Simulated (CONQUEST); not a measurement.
Runs of CONQUEST 1.3 on CsBr. Symmetry: Fm-3m, No. 225, cubic system. The conventional cell has a = 7.322 Å, b = 7.322 Å, c = 7.322 Å, α = 90.00°, β = 90.00°, γ = 90.00°. Cs (site symmetry m-3m) is surrounded by 6 Br at 3.66 Å. Around Br (site symmetry m-3m) lie 6 Cs at 3.66 Å. The cell comes from a database or a generator and needn't be the stable form of this composition.

```csv
task,level,potentials or basis,spin,fixed moment (μB),cell,k mesh,smearing,mesh quality,gap on the mesh (eV),pressure (GPa),moment (μB)
single point,SOGGA,"PseudoDojo NC LDA, DZP, grid cutoff 120 Ha",off,-,as given,4 × 4 × 3,fermi-dirac 0.05 eV,not flagged,4.27,-0.9,-
single point,PBEint,"PseudoDojo NC LDA, SZ, grid cutoff 80 Ha",off,-,edges of the box strained at random at fixed volume,3 × 4 × 3,fermi-dirac 0.027 eV,not flagged,3.45,-0.1,-
single point,LDA-GTH,"PseudoDojo NC LDA, SZP, grid cutoff 120 Ha",off,-,volume scaled by 0.96,5 × 5 × 3,methfessel-paxton of order 2 0.05 eV,not flagged,(a),-1.3,-
single point,LDA-VWN,"PseudoDojo NC LDA, SZ, grid cutoff 80 Ha","collinear, antiferromagnetic start",-,as given,4 × 4 × 3,methfessel-paxton of order 2 0.1 eV,not flagged,2.97,(b),0.00
density of states,RPBE,"PseudoDojo NC PBE, DZP, grid cutoff 120 Ha",off,-,edges of the box strained at random at fixed volume,5 × 5 × 3,fermi-dirac 0.05 eV,not flagged,4.64,-,-
single point,revPBE,"PseudoDojo NC PBEsol, SZ, grid cutoff 120 Ha","collinear, ferromagnetic start",0,"atoms moved at random, drawn with an rms of 0.02 Å",4 × 4 × 3,fermi-dirac 0.027 eV,not flagged,-,1.0,0.00
```

Problem. Estimate the missing entries.

Solution. (a) 4.18; (b) -1.5.

Caveats: the basis of atomic orbitals isn't converged, which shifts pressures, moduli and gaps; spin-orbit coupling is left out, which moves the levels of the heavy elements (some runs); an odd mesh through Γ misses points on the zone boundary, where band edges often lie (some runs); the potentials were made for another functional, which shifts forces and pressure (some runs); the atomic basis is small (some runs); the total moment is fixed, so each spin has its own Fermi level (some runs).

A k mesh can miss the band edges, and the runs leave out spin-orbit coupling on Br, Cs.

Runs at the PBE level aren't shown here.

Run times: 6 timed runs behind this needed 13 to 82 s of wall time each (median 36 s), on one thread of Intel Xeon Platinum 8488C (Sapphire Rapids). For example: PBEint single point, 13 s; LDA-VWN single point, 26 s; revPBE single point, 33 s; LDA-GTH single point, 55 s; SOGGA single point, 82 s. Launch command of the longest: `Conquest`. Each time covers all that its run computed. The hosts were shared with other jobs.
